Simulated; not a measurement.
# A two-dimensional sheet of HfS₂: a line through a two-coordinate scan

One line of a two-coordinate grid on a two-dimensional sheet of HfS₂ (3 atoms in the cell): thickness: height of S3 above S1, all heights scaled alike is varied, at lattice constant a of the sheet (both vectors scaled alike) = 3.401 Å.

Computed with an electronic-structure code (DFT PBE+D3(BJ), scalar-relativistic, plane waves, PAW, unless a step's input says otherwise).

17 further runs of the same task are left out: 17 set aside as unsound or not needed. Runs told in other sessions of the task aren't counted.

## (1) The starting structure

Symmetry: P-3m1, No. 164, trigonal system. Conventional cell: a = 3.401 Å, b = 3.401 Å, c = 31.825 Å, α = 90.00°, β = 90.00°, γ = 120.00°. S (site symmetry 3m) is surrounded by 3 Hf at 2.38 Å. Around Hf (site symmetry -3m) lie 6 S at 2.38 Å.

Coordinates:

```cif
data_structure
_symmetry_space_group_name_H-M 'P-3m1'
_symmetry_Int_Tables_number 164
_cell_length_a 3.4010
_cell_length_b 3.4010
_cell_length_c 31.8247
_cell_angle_alpha 90.000
_cell_angle_beta 90.000
_cell_angle_gamma 120.000
_cell_volume 318.79
loop_
_atom_site_label
_atom_site_type_symbol
_atom_site_symmetry_multiplicity
_atom_site_Wyckoff_symbol
_atom_site_fract_x
_atom_site_fract_y
_atom_site_fract_z
_atom_site_occupancy
S1 S 2 d 0.66667 0.33333 0.45783 1
Hf1 Hf 1 b 0.00000 0.00000 0.50000 1
```

This is the geometry of the first run shown, built on a cell relaxed beforehand with the same method.

## (2) What is varied

Atoms count from 1 in the order of the input.

The lattice constant and the thickness of a sheet are varied, nothing relaxed.

- lattice constant a of the sheet (both vectors scaled alike): 7 values from 3.401 to 3.835 Å
- thickness: height of S3 above S1, all heights scaled alike: 7 values from 2.684 to 3.138 Å

Nothing else is relaxed. Points are written as (first, second).

## (3) Point (3.401 Å, 2.684 Å)

The sheet is isolated along c: the input cuts the Coulomb interaction between periodic copies.

The input, input.yaml:

```yaml
crystal:
  lattice:
    - [3.401, 0.0, 0.0]
    - [-1.7005, 2.9453523983, 0.0]
    - [0.0, 0.0, 31.8247012176]
  atoms:
    - { symbol: S, position: [0.6666666667, 0.3333333333, 0.4578314973] }
    - { symbol: Hf, position: [0.0, 0.0, 0.5] }
    - { symbol: S, position: [0.3333333333, 0.6666666667, 0.5421685027] }
  periodic: [true, true, false]
basis:
  ecutwfc: 420
kpoints:
  mp_grid: { grid: [9, 9, 1] }
hamiltonian:
  xc: pbe
  pseudopotentials: { kind: paw, paw: { folder: soft_1 } }
  dispersion: d3bj
scf:
  occupations: { method: gaussian, width: 0.02 }
output:
  forces: true
  stress: true
  eigenvalues: true
```

Launch:

```bash
dft run input.yaml --threads 1 --pin off --max-ram 3072MiB --backend cpu --events-out ev --progress --plain --runs-dir out
```

What it wrote:

```text
Warning: RAYON_NUM_THREADS=1 ignored (pool sized by the plan → 1); use --threads N
Engine: dft, x86_64-unknown-linux-gnu
Pseudopotentials: kind: paw
Pseudopotential: S, paw, valence charge 6, recommended cutoff 420 eV (normal), <dir>
Pseudopotential: Hf, paw, valence charge 26, recommended cutoff 420 eV (normal), <dir>
Functional definition: PBE
  parameter kappa = 0.804
  parameter beta = 0.06672455060314922
  exchange = pbe_x(kappa = kappa, mu = beta*pi^2/3)
  correlation = pbe_c(beta = beta)
Crystal: 3 atoms, lattice volume = 318.793 Å³
Basis set: ecut = 420 eV, 6239 PW (Γ), exchange–correlation on 48×48×432 points (8 copies of the dense FFT grid, shifted against one another)
Bands: 23, of which v1, the nominal top of the filled ones, is band 19 counted from 1 (18 counted from 0)
Symmetry: 12 space group operations
Space group: P-3m1 (ITA 164), of the structure as read, at distance tolerance 6.8e-5 Å
k-points: 12 of 81
Non-local potential: S, projectors of the file, l = 0: 2, l = 1: 2, l = 2: 1
Non-local potential: Hf, projectors of the file, l = 0: 3, l = 1: 2, l = 2: 2, l = 3: 3
PAW form: soft (Blöchl's): semilocal exchange-correlation on the pseudo side does not see the compensation charge
PAW one-centre angular grid: S, 110 points (default); XC on 64 Gauss nodes
PAW one-centre angular grid: Hf, 590 points (default); XC on 64 Gauss nodes
Initial density: superposition of atomic densities (neutral atoms: chi_scale 0, normalization atom)
Initial wavefunctions: pseudopotential atomic-orbital guess
Functional: x = pbe(κ = 0.804, μ = 0.2195149727645171), c = pbe(β = 0.06672455060314922)
SCF iter   1: F=—  HF=-17531.616466 eV  |F-HF|=—  |Δ(HF+E_count)|=         —  Δρ=2.36e-2  dr2=2.57e0  ethr=3.10e-3  ⟨swp⟩=21.2  Hψ=2721  notcnv=0
preconditioner: auto → Resta (q_TF=auto, 1.914 Å⁻¹)  ε∞=1.9  [insulator: Δε(μ)=1.708 eV  Ē_g=11.851 eV  σ=0.020 eV  W_gap=1.00  n_scr=18 (ndim 8)  ℏωp=11.4 eV  f_vac=0.792  D(μ)=0.00/eV (n_scr^D=0)  ε∞_Penn≈1.9  vacuum switching on, ρ_ref=1.0e-2 e/Å³]
SCF iter   2: F=—  HF=-17530.784226 eV  |F-HF|=—  |Δ(HF+E_count)|=   8.32e-1  Δρ=8.11e-3  dr2=1.79e-1  ethr=3.10e-3  ⟨swp⟩=4.4  Hψ=821  notcnv=0
SCF iter   3: F=—  HF=-17530.770963 eV  |F-HF|=—  |Δ(HF+E_count)|=   1.33e-2  Δρ=3.32e-3  dr2=3.55e-2  ethr=4.71e-4  ⟨swp⟩=4.2  Hψ=688  notcnv=0
SCF iter   4: F=—  HF=-17530.765484 eV  |F-HF|=—  |Δ(HF+E_count)|=   5.48e-3  Δρ=1.97e-3  dr2=8.57e-3  ethr=9.33e-5  ⟨swp⟩=4.5  Hψ=811  notcnv=0
SCF iter   5: F=—  HF=-17530.766048 eV  |F-HF|=—  |Δ(HF+E_count)|=   5.64e-4  Δρ=4.33e-4  dr2=4.22e-4  ethr=2.25e-5  ⟨swp⟩=4.1  Hψ=571  notcnv=0
SCF iter   6: F=—  HF=-17530.766128 eV  |F-HF|=—  |Δ(HF+E_count)|=   8.00e-5  Δρ=1.38e-4  dr2=5.00e-5  ethr=1.11e-6  ⟨swp⟩=3.0  Hψ=645  notcnv=0
SCF iter   7: F=—  HF=-17530.766163 eV  |F-HF|=—  |Δ(HF+E_count)|=   3.51e-5  Δρ=7.09e-5  dr2=1.06e-5  ethr=1.32e-7  ⟨swp⟩=3.2  Hψ=635  notcnv=0
SCF iter   8: F=—  HF=-17530.766169 eV  |F-HF|=—  |Δ(HF+E_count)|=   6.55e-6  Δρ=2.23e-5  dr2=1.26e-6  ethr=2.79e-8  ⟨swp⟩=2.8  Hψ=588  notcnv=0
SCF iter   9: F=—  HF=-17530.766169 eV  |F-HF|=—  |Δ(HF+E_count)|=   3.33e-7  Δρ=6.90e-6  dr2=1.21e-7  ethr=3.32e-9  ⟨swp⟩=2.9  Hψ=620  notcnv=0
SCF iter  10: F=-17530.766169 eV  HF=-17530.766169 eV  |F-HF|=2.89e-9  |Δ(HF+E_count)|=   3.43e-8  Δρ=6.31e-7  dr2=2.35e-9  ethr=2.63e-10  ⟨swp⟩=13.5  Hψ=1948  notcnv=0
SCF 1 converged in 10 iterations: F = -17530.766169 eV  dr2 = 2.35e-9
SCF converged after 10 iterations
Free energy (F): -17530.766169 eV
Harris-Foulkes:  -17530.766169 eV  (|F-HF|=2.89e-9)
Internal energy: -17530.766169 eV  (E = F + TS)
E sigma→0 (E₀):  -17530.766169 eV
Fermi energy:    -5.369661 eV
--- Per-component energies (eV) ---
  E_band       = -770.999003
  E_kinetic    = 634.175646
  E_local      = -97540.167834  (includes V_loc(G=0)·N_el)
  E_nonlocal   = 132.178644
  E_hartree    = 48258.238117
  E_xc         = -449.912896
  E_vxc        = -427.490585  (∫ρ·V_xc dr)
  E_paw        = -8918.440548  (= ΣΔE_a)
  E_vpaw       = -86.163101  (= ΣTr[D̂ρ^β])
  E_aug_tail   = 0.000096  (compensation charges beyond the density's cutoff)
  E_ewald      = 40353.964780
  E_disp       = -0.802174  (pairwise vdW)
  E_smearing   = -0.000000  (= −TS)
  E_closure    = -0.000000  (closes the sum)
  Σ components = -17530.766169   (vs F -17530.766169, Δ=0.00e0)
--- Forces (eV/Å), atoms counted from 1 ---
  atom   1  S     -0.00000000     0.00000000    -3.39403636
  atom   2  Hf     0.00000000     0.00000000     0.00000000
  atom   3  S      0.00000000    -0.00000000     3.39403636
  max |Σ_I F_I| component: 7.40e-17 eV/Å
--- 2D stress c σ (N/m, compression-positive) ---
       16.844411       0.000000       0.000000
        0.000000      16.844411       0.000000
        0.000000       0.000000       0.000000
  P = ½ c Tr σ = 16.8444 N/m
--- Band table (eV; the first three rows and the last of 12) ---
  k-point 0: bands = ["-67.2870", "-36.1717", "-35.9422", "-35.9422", "-19.9609", "-18.1132", "-17.1741", "-17.1741", "-17.1703", "-17.1338", "-17.1338", "-17.1177", "-16.9180", "-10.9774", "-9.4080", "-9.4080", "-7.2073", "-5.8563", "-5.8563", "-4.0340", "-4.0340", "-2.9443", "-0.4658"]
  k-point 1: bands = ["-67.2848", "-36.1603", "-35.9970", "-35.9538", "-19.7553", "-18.1274", "-17.1706", "-17.1700", "-17.1671", "-17.1373", "-17.1344", "-17.1237", "-16.9386", "-10.7699", "-9.7587", "-9.2933", "-6.9329", "-6.8079", "-6.3520", "-3.9604", "-3.4038", "-2.6677", "-0.3830"]
  k-point 2: bands = ["-67.2792", "-36.1394", "-36.1247", "-35.9831", "-19.2198", "-18.1560", "-17.1620", "-17.1616", "-17.1490", "-17.1451", "-17.1407", "-17.1329", "-16.9892", "-10.3955", "-10.0300", "-9.0648", "-8.6177", "-6.9696", "-6.5288", "-4.3325", "-2.4506", "-2.0648", "-0.5931"]
  k-point 11: bands = ["-67.2657", "-36.2517", "-36.2517", "-36.0608", "-18.0069", "-18.0069", "-17.1745", "-17.1513", "-17.1513", "-17.1432", "-17.1426", "-17.0067", "-17.0067", "-10.3681", "-10.2773", "-10.2773", "-8.2643", "-8.2643", "-7.9991", "-3.1389", "-1.8783", "-1.8783", "0.5798"]
```

It took 4.9 s on 1 thread of Intel Xeon 6975P-C (Granite Rapids), shared host; peak memory 0.53 GiB.

From the log: gap on the mesh 0.97 eV; ionisation potential 5.86 eV; electron affinity 4.88 eV.

## (4) Grid point (3.401 Å, 2.759 Å)

input.yaml, as its differences from that of step 3:

```diff
@@ -6,5 +6,5 @@
   atoms:
-    - { symbol: S, position: [0.6666666667, 0.3333333333, 0.4578314973] }
+    - { symbol: S, position: [0.6666666667, 0.3333333333, 0.4566531673] }
     - { symbol: Hf, position: [0.0, 0.0, 0.5] }
-    - { symbol: S, position: [0.3333333333, 0.6666666667, 0.5421685027] }
+    - { symbol: S, position: [0.3333333333, 0.6666666667, 0.5433468327] }
   periodic: [true, true, false]
```

Launch:

```bash
dft run input.yaml --threads 1 --pin off --max-ram 3072MiB --backend cpu --events-out ev --progress --plain --runs-dir out
```

What it wrote:

```text
Warning: RAYON_NUM_THREADS=1 ignored (pool sized by the plan → 1); use --threads N
[... 9 set-up lines as earlier in the session ...]
Crystal: 3 atoms, lattice volume = 318.793 Å³
Basis set: ecut = 420 eV, 6239 PW (Γ), exchange–correlation on 48×48×432 points (8 copies of the dense FFT grid, shifted against one another)
Bands: 23, of which v1, the nominal top of the filled ones, is band 19 counted from 1 (18 counted from 0)
[... 2 set-up lines as earlier in the session ...]
k-points: 12 of 81
[... 8 set-up lines as earlier in the session ...]
SCF iter   1: F=—  HF=-17531.816805 eV  |F-HF|=—  |Δ(HF+E_count)|=         —  Δρ=2.34e-2  dr2=2.48e0  ethr=3.10e-3  ⟨swp⟩=20.9  Hψ=2636  notcnv=0
preconditioner: auto → Resta (q_TF=auto, 1.914 Å⁻¹)  ε∞=1.9  [insulator: Δε(μ)=1.588 eV  Ē_g=11.816 eV  σ=0.020 eV  W_gap=1.00  n_scr=18 (ndim 8)  ℏωp=11.4 eV  f_vac=0.790  D(μ)=0.00/eV (n_scr^D=0)  ε∞_Penn≈1.9  vacuum switching on, ρ_ref=1.0e-2 e/Å³]
SCF iter   2: F=—  HF=-17531.016528 eV  |F-HF|=—  |Δ(HF+E_count)|=   8.00e-1  Δρ=8.16e-3  dr2=1.89e-1  ethr=3.10e-3  ⟨swp⟩=4.5  Hψ=834  notcnv=0
SCF iter   3: F=—  HF=-17531.003451 eV  |F-HF|=—  |Δ(HF+E_count)|=   1.31e-2  Δρ=3.51e-3  dr2=4.70e-2  ethr=4.97e-4  ⟨swp⟩=4.2  Hψ=675  notcnv=0
SCF iter   4: F=—  HF=-17530.994442 eV  |F-HF|=—  |Δ(HF+E_count)|=   9.01e-3  Δρ=2.02e-3  dr2=8.17e-3  ethr=1.24e-4  ⟨swp⟩=4.4  Hψ=777  notcnv=0
SCF iter   5: F=—  HF=-17530.995600 eV  |F-HF|=—  |Δ(HF+E_count)|=   1.16e-3  Δρ=3.69e-4  dr2=3.11e-4  ethr=2.15e-5  ⟨swp⟩=3.4  Hψ=566  notcnv=0
SCF iter   6: F=—  HF=-17530.995615 eV  |F-HF|=—  |Δ(HF+E_count)|=   1.50e-5  Δρ=1.05e-4  dr2=3.75e-5  ethr=8.18e-7  ⟨swp⟩=3.2  Hψ=695  notcnv=0
SCF iter   7: F=—  HF=-17530.995560 eV  |F-HF|=—  |Δ(HF+E_count)|=   5.50e-5  Δρ=4.10e-5  dr2=3.21e-6  ethr=9.88e-8  ⟨swp⟩=3.3  Hψ=660  notcnv=0
SCF iter   8: F=—  HF=-17530.995563 eV  |F-HF|=—  |Δ(HF+E_count)|=   3.23e-6  Δρ=7.88e-6  dr2=1.37e-7  ethr=8.46e-9  ⟨swp⟩=2.9  Hψ=600  notcnv=0
SCF iter   9: F=-17530.995563 eV  HF=-17530.995563 eV  |F-HF|=1.69e-9  |Δ(HF+E_count)|=   1.52e-7  Δρ=9.24e-7  dr2=3.14e-9  ethr=2.63e-10  ⟨swp⟩=13.1  Hψ=1937  notcnv=0
SCF 1 converged in 9 iterations: F = -17530.995563 eV  dr2 = 3.14e-9
SCF converged after 9 iterations
Free energy (F): -17530.995563 eV
Harris-Foulkes:  -17530.995563 eV  (|F-HF|=1.69e-9)
Internal energy: -17530.995563 eV  (E = F + TS)
E sigma→0 (E₀):  -17530.995563 eV
Fermi energy:    -5.419528 eV
--- Per-component energies (eV) ---
  E_band       = -771.986772
  E_kinetic    = 631.796113
  E_local      = -97306.561483  (includes V_loc(G=0)·N_el)
  E_nonlocal   = 131.885310
  E_hartree    = 48141.298978
  E_xc         = -449.145602
  E_vxc        = -426.483360  (∫ρ·V_xc dr)
  E_paw        = -8917.968921  (= ΣΔE_a)
  E_vpaw       = -85.227339  (= ΣTr[D̂ρ^β])
  E_aug_tail   = 0.000095  (compensation charges beyond the density's cutoff)
  E_ewald      = 40238.496297
  E_disp       = -0.796351  (pairwise vdW)
  E_smearing   = -0.000000  (= −TS)
  E_closure    = 0.000000  (closes the sum)
  Σ components = -17530.995563   (vs F -17530.995563, Δ=0.00e0)
--- Forces (eV/Å), atoms counted from 1 ---
  atom   1  S     -0.00000000     0.00000000    -2.72652043
  atom   2  Hf    -0.00000000    -0.00000000     0.00000000
  atom   3  S      0.00000000    -0.00000000     2.72652043
  max |Σ_I F_I| component: 1.85e-17 eV/Å
--- 2D stress c σ (N/m, compression-positive) ---
       14.770102       0.000000       0.000000
        0.000000      14.770102       0.000000
        0.000000       0.000000       0.000000
  P = ½ c Tr σ = 14.7701 N/m
--- Band table (eV; the first three rows and the last of 12) ---
  k-point 0: bands = ["-67.3624", "-36.2187", "-35.9930", "-35.9930", "-19.8574", "-18.1401", "-17.2531", "-17.2518", "-17.2518", "-17.2155", "-17.2155", "-17.2013", "-17.0157", "-10.9579", "-9.2056", "-9.2056", "-7.2647", "-5.8467", "-5.8467", "-3.9909", "-3.9909", "-3.1159", "-0.4812"]
  k-point 1: bands = ["-67.3602", "-36.2077", "-36.0457", "-36.0043", "-19.6587", "-18.1465", "-17.2506", "-17.2485", "-17.2468", "-17.2188", "-17.2161", "-17.2069", "-17.0324", "-10.7488", "-9.5942", "-9.1001", "-6.9121", "-6.8671", "-6.3229", "-3.9587", "-3.3887", "-2.8223", "-0.4620"]
  k-point 2: bands = ["-67.3547", "-36.1850", "-36.1711", "-36.0326", "-19.1409", "-18.1549", "-17.2441", "-17.2403", "-17.2271", "-17.2256", "-17.2230", "-17.2149", "-17.0744", "-10.3283", "-9.9524", "-8.9010", "-8.5981", "-6.9214", "-6.6156", "-4.3806", "-2.4662", "-2.1998", "-0.6524"]
  k-point 11: bands = ["-67.3416", "-36.2914", "-36.2914", "-36.1116", "-17.9758", "-17.9758", "-17.2554", "-17.2319", "-17.2319", "-17.2262", "-17.2215", "-17.0747", "-17.0747", "-10.3185", "-10.2104", "-10.2104", "-8.2838", "-8.2838", "-8.0582", "-3.0206", "-1.9978", "-1.9978", "0.5339"]
```

Wall time 4.6 s (1 thread of Intel Xeon 6975P-C (Granite Rapids), shared host); peak memory 0.53 GiB.

This gives gap on the mesh 0.85 eV; ionisation potential 5.85 eV; electron affinity 4.99 eV.

## (5) The run at (3.401 Å, 2.835 Å)

input.yaml, as its differences from that of step 4:

```diff
@@ -6,5 +6,5 @@
   atoms:
-    - { symbol: S, position: [0.6666666667, 0.3333333333, 0.4566531673] }
+    - { symbol: S, position: [0.6666666667, 0.3333333333, 0.4554591262] }
     - { symbol: Hf, position: [0.0, 0.0, 0.5] }
-    - { symbol: S, position: [0.3333333333, 0.6666666667, 0.5433468327] }
+    - { symbol: S, position: [0.3333333333, 0.6666666667, 0.5445408738] }
   periodic: [true, true, false]
```

Launch:

```bash
dft run input.yaml --threads 1 --pin off --max-ram 3072MiB --backend cpu --events-out ev --progress --plain --runs-dir out
```

What it wrote:

```text
[... 33 lines left out ...]
SCF 1 converged in 8 iterations: F = -17531.177747 eV  dr2 = 9.07e-8
SCF converged after 8 iterations
Free energy (F): -17531.177747 eV
Harris-Foulkes:  -17531.177747 eV  (|F-HF|=3.72e-8)
Internal energy: -17531.177747 eV  (E = F + TS)
E sigma→0 (E₀):  -17531.177747 eV
Fermi energy:    -5.462015 eV
--- Per-component energies (eV) ---
  E_band       = -772.997578
  E_kinetic    = 629.471372
  E_local      = -97067.823195  (includes V_loc(G=0)·N_el)
  E_nonlocal   = 131.594900
  E_hartree    = 48021.791501
  E_xc         = -448.383833
  E_vxc        = -425.483126  (∫ρ·V_xc dr)
  E_paw        = -8917.502163  (= ΣΔE_a)
  E_vpaw       = -84.312903  (= ΣTr[D̂ρ^β])
  E_aug_tail   = 0.000092  (compensation charges beyond the density's cutoff)
  E_ewald      = 40120.463892
  E_disp       = -0.790313  (pairwise vdW)
  E_smearing   = -0.000000  (= −TS)
  E_closure    = 0.000000  (closes the sum)
  Σ components = -17531.177747   (vs F -17531.177747, Δ=0.00e0)
--- Forces (eV/Å), atoms counted from 1 ---
  atom   1  S     -0.00000000     0.00000000    -2.07159893
  atom   2  Hf    -0.00000000     0.00000000     0.00000000
  atom   3  S      0.00000000    -0.00000000     2.07159893
  max |Σ_I F_I| component: 3.70e-17 eV/Å
--- 2D stress c σ (N/m, compression-positive) ---
       12.856490       0.000000       0.000000
        0.000000      12.856490       0.000000
        0.000000       0.000000       0.000000
  P = ½ c Tr σ = 12.8565 N/m
--- Band table (eV; the first three rows and the last of 12) ---
  k-point 0: bands = ["-67.4405", "-36.2668", "-36.0487", "-36.0487", "-19.7553", "-18.1629", "-17.3388", "-17.3325", "-17.3325", "-17.2999", "-17.2999", "-17.2881", "-17.1137", "-10.9385", "-9.0044", "-9.0044", "-7.3221", "-5.8290", "-5.8290", "-3.9499", "-3.9499", "-3.2860", "-0.5002"]
  k-point 1: bands = ["-67.4384", "-36.2562", "-36.0994", "-36.0596", "-19.5632", "-18.1617", "-17.3362", "-17.3294", "-17.3276", "-17.3031", "-17.3005", "-17.2935", "-17.1269", "-10.7280", "-9.4323", "-8.9076", "-6.9262", "-6.8823", "-6.2874", "-3.9613", "-3.3753", "-2.9726", "-0.5558"]
  k-point 2: bands = ["-67.4331", "-36.2338", "-36.2207", "-36.0871", "-19.0624", "-18.1508", "-17.3299", "-17.3217", "-17.3107", "-17.3085", "-17.3062", "-17.2997", "-17.1611", "-10.2731", "-9.8642", "-8.7365", "-8.5708", "-6.8681", "-6.6990", "-4.4282", "-2.4848", "-2.3357", "-0.7167"]
  k-point 11: bands = ["-67.4202", "-36.3368", "-36.3368", "-36.1637", "-17.9454", "-17.9454", "-17.3399", "-17.3154", "-17.3154", "-17.3128", "-17.3034", "-17.1412", "-17.1412", "-10.2664", "-10.1412", "-10.1412", "-8.3000", "-8.3000", "-8.1090", "-2.9059", "-2.1227", "-2.1227", "0.4826"]
```

Run time: 4.9 s. Hardware: 1 thread of Intel Xeon 6975P-C (Granite Rapids), shared host; peak memory 0.54 GiB.

From the log: gap on the mesh 0.73 eV; ionisation potential 5.83 eV; electron affinity 5.09 eV.

[end of part 1 of 2]
